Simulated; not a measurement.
Input and command of a calculation (plane waves; scalar-relativistic PAW potentials unless the input names others):

```yaml
crystal:
  lattice:
    - [4.9165578074, 0.0, 0.0]
    - [-2.4582789037, 4.2578639604, 0.0]
    - [0.0, 0.0, 5.4316252501]
  atoms:
    - { symbol: Si, position: [0.0, 0.46879823, 0.33333333] }
    - { symbol: Si, position: [0.53120177, 0.53120177, 0.0] }
    - { symbol: Si, position: [0.46879823, 0.0, 0.66666667] }
    - { symbol: O, position: [0.14453836, 0.73143979, 0.5478196] }
    - { symbol: O, position: [0.58690143, 0.85546164, 0.88115293] }
    - { symbol: O, position: [0.26856021, 0.41309857, 0.21448627] }
    - { symbol: O, position: [0.41309857, 0.26856021, 0.78551373] }
    - { symbol: O, position: [0.85546164, 0.58690143, 0.11884707] }
    - { symbol: O, position: [0.73143979, 0.14453836, 0.4521804] }
basis:
  ecutwfc: 500
kpoints:
  mp_grid: { grid: [6, 6, 4] }
hamiltonian:
  xc: r2scan
scf:
  occupations: { method: gaussian, width: 0.02 }
output:
  forces: true
  eigenvalues: true
  stress: true
relax:
  adjacent_minimum: "off"
  f_tol: 0.01
  max_steps: 80
  cell: { stress_tol: 0.05 }
total_charge: 1
```

```bash
dft run input.yaml --threads 1 --pin off --max-ram 3072MiB --backend cpu --events-out ev --progress --plain --runs-dir out
```

Abridged log:
```
Basis set: ecut = 500 eV, 2869 PW (Γ), exchange–correlation on 144×144×160 points (64 copies of the dense FFT grid, shifted against one another)
Bands: 33, of which v1, the nominal top of the filled ones, is band 24 counted from 1 (23 counted from 0)
Symmetry: 6 space group operations
k-points: 24 of 144 (time reversal used)
SCF iter   1: F=—  HF=-5342.157134 eV  |F-HF|=—  |Δ(HF+E_count)|=         —  Δρ=3.54e-2  dr2=1.05e0  dr2_τ=8.79e-1  ethr=1.77e-3  ⟨swp⟩=7.2  Hψ=4206  notcnv=0  defer=4
SCF iter   2: F=—  HF=-5342.011896 eV  |F-HF|=—  |Δ(HF+E_count)|=   1.45e-1  Δρ=1.28e-2  dr2=5.31e-2  dr2_τ=3.20e-2  ethr=1.77e-3  ⟨swp⟩=3.0  Hψ=1709  notcnv=0  defer=64
SCF iter   3: F=—  HF=-5342.065595 eV  |F-HF|=—  |Δ(HF+E_count)|=   5.37e-2  Δρ=5.47e-3  dr2=2.20e-2  dr2_τ=1.14e-3  ethr=1.13e-4  ⟨swp⟩=3.1  Hψ=1432  notcnv=0  defer=64
SCF iter   4: F=—  HF=-5342.065850 eV  |F-HF|=—  |Δ(HF+E_count)|=   2.55e-4  Δρ=1.66e-3  dr2=2.05e-3  dr2_τ=1.53e-4  ethr=4.69e-5  ⟨swp⟩=2.4  Hψ=1331  notcnv=0  defer=64
SCF iter   5: F=—  HF=-5342.065948 eV  |F-HF|=—  |Δ(HF+E_count)|=   9.75e-5  Δρ=2.81e-4  dr2=3.21e-5  dr2_τ=7.06e-6  ethr=4.35e-6  ⟨swp⟩=2.0  Hψ=1312  notcnv=0  defer=64
SCF iter   6: F=—  HF=-5342.065970 eV  |F-HF|=—  |Δ(HF+E_count)|=   2.27e-5  Δρ=4.36e-5  dr2=8.86e-7  dr2_τ=1.41e-7  ethr=6.83e-8  ⟨swp⟩=2.0  Hψ=1274  notcnv=0  defer=64
SCF iter   7: F=-5342.065971 eV  HF=-5342.065971 eV  |F-HF|=2.80e-8  |Δ(HF+E_count)|=   1.05e-6  Δρ=8.21e-6  dr2=6.91e-8  dr2_τ=4.56e-9  ethr=2.13e-10  ⟨swp⟩=13.5  Hψ=4384  notcnv=0
SCF 1 converged in 7 iterations: F = -5342.065971 eV  dr2 = 6.91e-8
relax step   1: F+E_penalty+E_count = -5342.06597141 eV  Δ(F+E_penalty+E_count) = +0.000e0 eV  max|allowed force component| = 1.081e-1 eV/Å  Δτ_max = 0.0000 Å  P = +4.352 GPa  Ω = 113.706 Å³  (7 SCF iters, dr2 threshold 1.00e-7 eV, accepted)
Crystal: 9 atoms, lattice volume = 115.499 Å³
Basis set: ecut = 500 eV, 2905 PW (Γ), exchange–correlation on 144×144×160 points (64 copies of the dense FFT grid, shifted against one another)
Initial density: handed on by an earlier stage of this run
Initial wavefunctions: those handed on with the density
SCF iter   1: F=—  HF=-5341.905676 eV  |F-HF|=—  |Δ(HF+E_count)|=         —  Δρ=3.06e-3  dr2=9.33e-3  dr2_τ=3.59e-2  ethr=1.95e-5  ⟨swp⟩=3.5  Hψ=3847  notcnv=0  defer=1
   ...
SCF iter   3: F=—  HF=-5341.074550 eV  |F-HF|=—  |Δ(HF+E_count)|=   1.22e-5  Δρ=6.19e-5  dr2=4.39e-6  dr2_τ=5.24e-7  ethr=2.83e-7  ⟨swp⟩=2.0  Hψ=1203  notcnv=0
SCF iter   4: F=—  HF=-5341.074550 eV  |F-HF|=—  |Δ(HF+E_count)|=   4.30e-7  Δρ=1.09e-5  dr2=8.55e-8  dr2_τ=2.52e-8  ethr=9.34e-9  ⟨swp⟩=2.3  Hψ=1281  notcnv=0
SCF iter   5: F=-5341.074551 eV  HF=-5341.074551 eV  |F-HF|=5.04e-9  |Δ(HF+E_count)|=   2.61e-7  Δρ=2.66e-6  dr2=4.79e-9  dr2_τ=9.57e-10  ethr=3.18e-11  ⟨swp⟩=7.2  Hψ=3935  notcnv=0
SCF 7 converged in 5 iterations: F = -5341.074551 eV  dr2 = 4.79e-9
relax step   7: F+E_penalty+E_count = -5341.07455056 eV  Δ(F+E_penalty+E_count) = -7.024e-3 eV  max|allowed force component| = 1.669e-3 eV/Å  Δτ_max = 0.0094 Å  P = +0.032 GPa  Ω = 126.092 Å³  energy of the carried Pulay correction = -4.531e-3 eV  (5 SCF iters, dr2 threshold 1.50e-8 eV, accepted)
Basis set: ecut = 500 eV, 3213 PW (Γ), exchange–correlation on 160×160×180 points (64 copies of the dense FFT grid, shifted against one another)
Initial wavefunctions: pseudopotential atomic-orbital guess (no wavefunctions were taken with the density)
SCF iter   1: F=—  HF=-5341.072291 eV  |F-HF|=—  |Δ(HF+E_count)|=         —  Δρ=4.45e-4  dr2=9.00e-6  dr2_τ=1.78e-5  ethr=1.88e-7  ⟨swp⟩=3.5  Hψ=6605  notcnv=0
SCF iter   2: F=—  HF=-5341.077914 eV  |F-HF|=—  |Δ(HF+E_count)|=   5.62e-3  Δρ=1.70e-5  dr2=5.42e-7  dr2_τ=6.87e-8  ethr=1.91e-8  ⟨swp⟩=2.0  Hψ=1585  notcnv=0
SCF iter   3: F=—  HF=-5341.077946 eV  |F-HF|=—  |Δ(HF+E_count)|=   3.26e-5  Δρ=4.96e-6  dr2=1.71e-8  dr2_τ=6.62e-9  ethr=1.15e-9  ⟨swp⟩=2.9  Hψ=1364  notcnv=0
SCF iter   4: F=—  HF=-5341.077946 eV  |F-HF|=—  |Δ(HF+E_count)|=   1.11e-8  Δρ=1.74e-6  dr2=2.65e-9  dr2_τ=4.23e-10  ethr=3.64e-11  ⟨swp⟩=2.0  Hψ=1211  notcnv=0
SCF iter   5: F=-5341.077946 eV  HF=-5341.077946 eV  |F-HF|=1.11e-10  |Δ(HF+E_count)|=  5.58e-10  Δρ=2.16e-7  dr2=2.44e-11  dr2_τ=8.84e-12  ethr=1.00e-12  ⟨swp⟩=5.2  Hψ=3938  notcnv=0
SCF 8 converged in 5 iterations: F = -5341.077946 eV  dr2 = 2.44e-11
SCF converged after 5 iterations
Free energy (F): -5341.077946 eV
Harris-Foulkes:  -5341.077946 eV  (|F-HF|=1.11e-10)
Internal energy: -5341.076971 eV  (E = F + TS)
E sigma→0 (E₀):  -5341.077459 eV
Entropy (-TS):   -0.000975 eV (-0.108 meV/atom)
Fermi energy:    0.657564 eV
--- Forces (eV/Å), atoms counted from 1 ---
  atom   1  Si    -0.00021351     0.00036982     0.00000000
  atom   2  Si    -0.00021351    -0.00036982     0.00000000
  atom   3  Si     0.00042703     0.00000000     0.00000000
  atom   4  O     -0.00016194     0.00159588    -0.00013951
  atom   5  O      0.00146304    -0.00065770    -0.00013951
  atom   6  O     -0.00130110    -0.00093818    -0.00013951
  atom   7  O     -0.00016194    -0.00159588     0.00013951
  atom   8  O     -0.00130110     0.00093818     0.00013951
  atom   9  O      0.00146304     0.00065770     0.00013951
--- Stress (GPa, compression-positive) ---
        0.011369       0.000000       0.000000
        0.000000       0.011369       0.000000
        0.000000       0.000000       0.016683
  P = ⅓ Tr σ = 0.0131 GPa (0.131 kbar)
--- Relaxed structure (7 steps of the walk, 7 accepted, 1 SCFs on fresh bases) ---
  F+E_penalty+E_count = -5341.07794644 eV   max|allowed force component| = 1.596e-3 eV/Å   (the final SCF, on the basis selected at the relaxed cell)
  cell:  # Å, volume = 126.0919 Å³
    - [5.08639825, 0.0, 0.0]
    - [-2.54319912, 4.40495009, 0.0]
    - [0.0, 0.0, 5.62776424]
  atoms:
    - { symbol: Si, position: [0.0, 0.49958805, 0.33333333] }
    - { symbol: Si, position: [0.50041194, 0.50041194, 0.0] }
    - { symbol: Si, position: [0.49958805, 0.0, 0.66666666] }
    - { symbol: O, position: [0.21038362, 0.78802620, 0.50060420] }
    - { symbol: O, position: [0.57764258, 0.78961637, 0.83393753] }
    - { symbol: O, position: [0.21197379, 0.42235741, 0.16727086] }
    - { symbol: O, position: [0.42235741, 0.21197379, 0.83272913] }
    - { symbol: O, position: [0.78961637, 0.57764258, 0.16606246] }
    - { symbol: O, position: [0.78802620, 0.21038362, 0.49939579] }
```

Apart from outputs and empty bands, the input differs from a reference run on usual settings in total_charge: not typed → 1. The reference, at the same start, ended its own course with a relaxed volume of 12.64 Å³/atom, pressure 0.00 GPa, largest force 0.005 eV/Å, gap on the mesh 6.59 eV. This run converged in 44 SCF iterations over all its steps (reference: 22) with a total energy on another zero, a relaxed volume of 14.01 Å³/atom, pressure 0.01 GPa (with the neutralising background of the charged cell), largest force 0.002 eV/Å, no gap on the mesh.

Time: 93 s on 1 thread of Intel(R) Xeon(R) Platinum 8488C (Sapphire Rapids), with other jobs on the host, peak memory 0.71 GiB.